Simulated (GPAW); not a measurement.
# Sn2Ir (Fm-3m) in GPAW: single point with PBE

Aim: the single point of Sn2Ir with PBE.

All numbers are computed with GPAW 26.7.0; they aren't measurements. Logs are shortened: lines on timing, memory, paths and dates and some standing lists are left out, and cuts for length are marked. The log counts tension as positive stress, the text compression.

## (1) The structure

Symmetry: Fm-3m, No. 225, cubic system. The conventional cell has a = 6.338 Å, b = 6.338 Å, c = 6.338 Å, α = 90.00°, β = 90.00°, γ = 90.00°. Around Ir (site symmetry m-3m) lie 8 Sn at 2.74 Å. Around Sn (site symmetry -43m) lie 4 Ir at 2.74 Å.

## (2) Single point, PBE

Input file run.py:

```python
from ase import Atoms
from ase.dft.bandgap import bandgap
from ase.io import write
from ase.units import GPa
from gpaw import GPAW, PW

atoms = Atoms(['Ir', 'Sn', 'Sn'],
              cell=[[0.0, 3.169, 3.169],
                    [3.169, 0.0, 3.169],
                    [3.169, 3.169, 0.0]],
              scaled_positions=[[0.0, 0.0, 0.0],
                                [0.75, 0.75, 0.75],
                                [0.25, 0.25, 0.25]],
              pbc=True)

calc = GPAW(mode=PW(400),
            xc='PBE',
            kpts={'size': (6, 6, 6), 'gamma': True},
            occupations={'name': 'fermi-dirac', 'width': 0.05},
            nbands=36,
            maxiter=120,
            txt='gpaw.txt')
atoms.calc = calc
energy = atoms.get_potential_energy()
forces = atoms.get_forces()
stress = atoms.get_stress()
calc.write('gs.gpw')
write('result.traj', atoms)
print(f'Energy: {energy:.6f} eV')
print('Forces (eV/A):')
print(forces.round(4))
print('Stress (GPa):', (stress / GPa).round(3))
print('Fermi level:', round(calc.get_fermi_level(), 4), 'eV')
print(f'Gap: {bandgap(calc)[0]:.4f} eV, direct: {bandgap(calc, direct=True)[0]:.4f} eV')
```

Potentials or basis: GPAW PAW data sets (gpaw-data 1.2.1), pw.

The run is started by

```
> OMP_NUM_THREADS=1 python run.py
```

gpaw.txt:

```text
__  _  _
 | _ |_)|_||  |
 |__||  | ||/\| - 26.7.0

Input parameters:
  mode=PW(ecut=400.0),
  kpts=MonkhorstPack(size=(6, 6, 6), gamma=True),
  maxiter=120,
  nbands=36,
  occupations=Occupations(name='fermi-dirac', width=0.05),
  xc=XC(name='PBE')

Diagonalizing LCAO Hamiltonian
Converting LCAO to pw mode

                      Sn

            Sn

       Ir

Atoms  # Å, Bohr magnetons
|   | symbol |        x |        y |        z |    initial magnetic moments |
|---|--------|----------|----------|----------|-----------------------------|
| 0 |     Ir | 0.000000 | 0.000000 | 0.000000 | ( 0.0000,  0.0000,  0.0000) |
| 1 |     Sn | 4.753500 | 4.753500 | 4.753500 | ( 0.0000,  0.0000,  0.0000) |
| 2 |     Sn | 1.584500 | 1.584500 | 1.584500 | ( 0.0000,  0.0000,  0.0000) |

Unit cell  # Å
| periodic |        x |        y |        z |  lengths |    angles |
|----------|----------|----------|----------|----------|-----------|
|      yes | 0.000000 | 3.169000 | 3.169000 | 4.481643 | 60.000000 |
|      yes | 3.169000 | 0.000000 | 3.169000 | 4.481643 | 60.000000 |
|      yes | 3.169000 | 3.169000 | 0.000000 | 4.481643 | 60.000000 |

Number of symmetries: 48
Symmetry operations  # r_c * U_cc + t_c -> r_c
|    | kind |            matrix            |
|----|------|------------------------------|
|  0 |  σ   |  1, 0, 0,  1, 0,-1,  1,-1, 0 |
|  1 |  C2  |  1, 0, 0,  1,-1, 0,  1, 0,-1 |
|  2 |  E   |  1, 0, 0,  0, 1, 0,  0, 0, 1 |
|  3 |  σ   |  1, 0, 0,  0, 0, 1,  0, 1, 0 |
|  4 |  C4  |  1, 0,-1,  1, 0, 0,  1,-1, 0 |
|  5 |  S6  |  1, 0,-1,  1,-1, 0,  1, 0, 0 |
|  6 |  σ   |  1, 0,-1,  0, 1,-1,  0, 0,-1 |
|  7 |  C3  |  1, 0,-1,  0, 0,-1,  0, 1,-1 |
|  8 |  S6  |  1,-1, 0,  1, 0, 0,  1, 0,-1 |
|  9 |  C4  |  1,-1, 0,  1, 0,-1,  1, 0, 0 |
| 10 |  C3  |  1,-1, 0,  0,-1, 1,  0,-1, 0 |
| 11 |  σ   |  1,-1, 0,  0,-1, 0,  0,-1, 1 |
| 12 |  σ   |  0, 1, 0,  1, 0, 0,  0, 0, 1 |
| 13 |  C4  |  0, 1, 0,  0, 1,-1, -1, 1, 0 |
| 14 |  C3  |  0, 1, 0,  0, 0, 1,  1, 0, 0 |
| 15 |  S6  |  0, 1, 0, -1, 1, 0,  0, 1,-1 |
| 16 |  C2  |  0, 1,-1,  1, 0,-1,  0, 0,-1 |
| 17 |  σ   |  0, 1,-1,  0, 1, 0, -1, 1, 0 |
| 18 |  S4  |  0, 1,-1,  0, 0,-1,  1, 0,-1 |
| 19 |  C4  |  0, 1,-1, -1, 1, 0,  0, 1, 0 |
| 20 |  C3  |  0, 0, 1,  1, 0, 0,  0, 1, 0 |
| 21 |  σ   |  0, 0, 1,  0, 1, 0,  1, 0, 0 |
| 22 |  S6  |  0, 0, 1,  0,-1, 1, -1, 0, 1 |
| 23 |  C4  |  0, 0, 1, -1, 0, 1,  0,-1, 1 |
| 24 |  S4  |  0, 0,-1,  1, 0,-1,  0, 1,-1 |
| 25 |  C3  |  0, 0,-1,  0, 1,-1,  1, 0,-1 |
| 26 |  C2  |  0, 0,-1,  0,-1, 0, -1, 0, 0 |
| 27 |  S6  |  0, 0,-1, -1, 0, 0,  0,-1, 0 |
| 28 |  S4  |  0,-1, 1,  1,-1, 0,  0,-1, 0 |
| 29 |  C4  |  0,-1, 1,  0, 0, 1, -1, 0, 1 |
| 30 |  C2  |  0,-1, 1,  0,-1, 0,  1,-1, 0 |
| 31 |  σ   |  0,-1, 1, -1, 0, 1,  0, 0, 1 |
| 32 |  C3  |  0,-1, 0,  1,-1, 0,  0,-1, 1 |
| 33 |  S6  |  0,-1, 0,  0, 0,-1, -1, 0, 0 |
| 34 |  S4  |  0,-1, 0,  0,-1, 1,  1,-1, 0 |
| 35 |  C2  |  0,-1, 0, -1, 0, 0,  0, 0,-1 |
| 36 |  C2  | -1, 1, 0,  0, 1, 0,  0, 1,-1 |
| 37 |  S6  | -1, 1, 0,  0, 1,-1,  0, 1, 0 |
| 38 |  S4  | -1, 1, 0, -1, 0, 1, -1, 0, 0 |
| 39 |  C3  | -1, 1, 0, -1, 0, 0, -1, 0, 1 |
| 40 |  S6  | -1, 0, 1,  0, 0, 1,  0,-1, 1 |
| 41 |  C2  | -1, 0, 1,  0,-1, 1,  0, 0, 1 |
| 42 |  C3  | -1, 0, 1, -1, 1, 0, -1, 0, 0 |
| 43 |  S4  | -1, 0, 1, -1, 0, 0, -1, 1, 0 |
| 44 |  C2  | -1, 0, 0,  0, 0,-1,  0,-1, 0 |
| 45 |  i   | -1, 0, 0,  0,-1, 0,  0, 0,-1 |
| 46 |  σ   | -1, 0, 0, -1, 1, 0, -1, 0, 1 |
| 47 |  C2  | -1, 0, 0, -1, 0, 1, -1, 1, 0 |

BZ-sampling:
  Number of BZ points: 216
  Number of IBZ points: 16

  Monkhorst-Pack size: [6, 6, 6]
  Monkhorst-Pack shift: [0.08333333333333333, 0.08333333333333333, 0.08333333333333333]

K-points  # in reciprocal-cell coordinates
|     |                                coordinates |     weight |
|-----|--------------------------------------------|------------|
|   0 | (  0.00000000,   0.00000000,   0.00000000) | 0.00462963 |
|   1 | (  0.16666667,   0.16666667,   0.00000000) | 0.02777778 |
|   2 | (  0.16666667,   0.16666667,   0.16666667) | 0.03703704 |
|   3 | (  0.33333333,   0.16666667,   0.16666667) | 0.05555556 |
|   4 | (  0.33333333,   0.33333333,  -0.33333333) | 0.05555556 |
|   5 | (  0.33333333,   0.33333333,   0.00000000) | 0.02777778 |
|   6 | (  0.33333333,   0.33333333,   0.16666667) | 0.11111111 |
|   7 | (  0.33333333,   0.33333333,   0.33333333) | 0.03703704 |
|   8 | (  0.50000000,   0.33333333,  -0.33333333) | 0.11111111 |
|   9 | (  0.50000000,   0.33333333,  -0.16666667) | 0.05555556 |
| ... |                                            |            |
|  15 | (  0.50000000,   0.50000000,   0.50000000) | 0.01851852 |

Plane wave coefficients: 1173
Cutoff: 400.0 eV

Spin-components: 1 (collinear spins)
Bands:           36
Projectors:      18
Spin-degeneracy: 2
Datatype:        complex128

Parallelization:
  kpt:    1
  domain: 1
  band:   1

Density:
  Valence electrons: 43.0
  Components: 1
  Grid points: [21 21 21]
  Charge: 0.0  # |e|

Potential:
  Grid points: [21 21 21]

species:
  Ir:
    name:    Iridium
    Z:       77.0
    valence: 15
    core:    62
    charge:  0.0  # [|e|]
    compensation charges:
      type: gauss
      rc: 0.40  # [Å]
      lmax: 2
    cutoffs:
      filter: 2.40  # [Å]
      core: 2.36  # [Å]
    projectors
    | kind |    occ | energy [eV] | rcut [Å] |
    |------|--------|-------------|----------|
    |   6s |  2.000 |      -6.307 |    1.296 |
    |   5p |  6.000 |     -54.741 |    1.328 |
    |   6p |  0.000 |      -1.224 |    1.328 |
    |   5d |  7.000 |      -7.169 |    1.286 |
    |    s |        |      20.905 |    1.296 |
    |    d |        |      20.043 |    1.286 |

    Using partial waves for Ir as LCAO basis

  Sn:
    name:    Tin
    Z:       50.0
    valence: 14
    core:    36
    charge:  0.0  # [|e|]
    compensation charges:
      type: gauss
      rc: 0.38  # [Å]
      lmax: 2
    cutoffs:
      filter: 2.23  # [Å]
      core: 2.35  # [Å]
    projectors
    | kind |    occ | energy [eV] | rcut [Å] |
    |------|--------|-------------|----------|
    |   5s |  2.000 |     -10.538 |    1.201 |
    |   5p |  2.000 |      -3.696 |    1.270 |
    |   4d | 10.000 |     -25.845 |    1.185 |
    |    s |        |      16.674 |    1.201 |
    |    p |        |      23.515 |    1.270 |
    |    d |        |       1.367 |    1.185 |

    Using partial waves for Sn as LCAO basis

Reference energy: -820506.235950  # eV

eigensolver:
  PPCG
  Converge bands: occupied
  niter=2

density mixing:
  MSR1-Mixer
  Pratt-step length: 0.05
  Maximum mixing coefficient: 0.75
  Old densities: 10
  SVD Regularization: 0.005
  Good broyden scale: 1.0
  Trust region scale: 1.0
  Backstep threshold: 4.0
  History deletion threshold: 6.0
  Fourier metric: weight=20.0, sigma=0.015

occupation numbers:
  Fermi-Dirac:
    width: 0.0500  # eV

poisson solver:
  ecut: 3200.0  # eV

xc functional:
  name: PBE with 2 nearest neighbor stencil

convergence criteria:
- Maximum [total energy] change in last 3 cyles: 0.0005 eV / valence electron
- Maximum integral of absolute [dens]ity change: 0.0001 electrons / valence electron
- Maximum integral of absolute [eigenst]ate change: 4e-08 eV^2 / valence electron
maximum number of iterations: 120

SCF iterations
|iter     | |      energy | eigst |  dens |
|---------|-|-------------|-------|-------|
|iter:   1| |  -18.709032 | +0.14 |       |
|iter:   2| |  -18.512711 | -1.78 | -1.27 |
|iter:   3| |  -18.039013 | -2.09 | -1.33 |
|iter:   4| |  -18.001344 | -3.13 | -1.64 |
|iter:   5| |  -18.002813 | -3.13 | -1.91 |
|iter:   6| |  -18.004584c| -4.26 | -2.53 |
|iter:   7| |  -18.004980c| -4.74 | -2.95 |
|iter:   8| |  -18.004992c| -6.36 | -3.83 |
|iter:   9| |  -18.004994c| -7.69c| -4.51c|

Converged in 9 steps
Energy contributions relative to reference atoms: (reference = -820506.235950)

Energy contributions:
  Kinetic:          29.151516
  Coulomb:         -24.612971
  Zero:             -0.123221
  External:          0.000000
  Xc:              -22.412381
  Entropy:          -0.015874
  Spinorbit:         0.000000
  ----------------------------
  Free energy:     -18.012931
  Extrapolated:    -18.004994

dipole moment: (-22.814697, -22.814697, -22.814697)  # |e|*Ang

Fermi level: 9.342
Eigenvalues  # (at kpt = [0.000, 0.000, 0.000])
| band index |      eig [eV] | occ [0-2] |
|------------|---------------|-----------|
|          0 |       -39.238 |     2.000 |
|        ... |               |           |
|         12 |       -11.798 |     2.000 |
|         13 |        -2.227 |     2.000 |
|         14 |         4.910 |     2.000 |
|         15 |         4.910 |     2.000 |
|         16 |         4.910 |     2.000 |
|         17 |         7.140 |     2.000 |
[... 8 lines left out ...]
|         26 |        13.892 |     0.000 |
|         27 |        13.892 |     0.000 |
|        ... |               |           |
|         35 |        26.421 |     0.000 |

No gap
No difference between direct/indirect transitions

Forces  # eV/Ang
|        x |        y |        z |
|----------|----------|----------|
| -0.00000 | -0.00000 | -0.00000 |  # Ir   0
| -0.00000 | -0.00000 |  0.00000 |  # Sn   1
|  0.00000 |  0.00000 |  0.00000 |  # Sn   2

Stress tensor  # eV/Ang^3
|         x |         y |         z |
|-----------|-----------|-----------|
| -0.006958 | -0.000000 |  0.000000 |
| -0.000000 | -0.006958 |  0.000000 |
|  0.000000 |  0.000000 | -0.006958 |

# Writing to gs.gpw (mode='')
```

Run time: 14 s. Hardware: 1 thread of Arm Neoverse V2, shared host; peak memory 0.15 GiB.

The run converged, but some of its settings lie outside the range that counts as converged, so its numbers aren't taken as properties of the crystal.

What came out:

- Free energy: -18.0129 eV
- Pressure: 1.1 GPa
- Band gap on the k mesh: none (metal or under the smearing width)

Caveat: the cutoff is short for stress and forces, so pressures can be off by a GPa or more.
